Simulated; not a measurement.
**Structures of Sn3Ge: which is lowest?**

Plane-wave DFT with scalar-relativistic PAW potentials, cutoff 420 eV, Γ-centred meshes chosen by cell and gap, Gaussian smearing with energies taken to zero width. Every cell was relaxed (cell and atoms) in a run of its own, within the symmetry of its start. Functional: PBEsol.

Relaxed structures (starts from databases or built by putting these elements on another compound's sites):
A. Fm-3m, 4 atoms in the computed cell, a = 7.285 Å; sites (symmetry × multiplicity) Sn -43m × 8 + m-3m × 4, Ge m-3m × 4; start: database
B. I4/mmm, 4 atoms in the computed cell, a = 4.535 Å, c = 9.536 Å; sites (symmetry × multiplicity) Sn -4m2 × 4 + 4/mmm × 2, Ge 4/mmm × 2; start: database

Rank them by energy. Could pressure change the order?

```tsv
structure	group	E − E(lowest) (meV/atom)	V (Å³/atom)	gap on mesh (eV)
B	I4/mmm	0.0	24.51	0.00
A	Fm-3m	9.1	24.16	0.00
```

B is lowest, 9 meV/atom under A. The two lowest differ in volume by under 3 %, too little for a first-order estimate of what pressure does to that pair (other pairs aren't weighed here); with rigid cells even 3 % in favour of the higher one would need about 2 GPa. Other structures may lie lower than all of these, and vibrations aren't counted.

Cost: of two timed runs behind this (PBEsol cell relaxation; inputs of 4 atoms), the shorter took 45 s of wall time and the longer 2.5 min, on one thread of AMD EPYC 9R14 (Zen 4) or Intel Xeon Platinum 8259CL (Skylake/Cascade Lake). The hosts were shared with other jobs. The program was a development build.
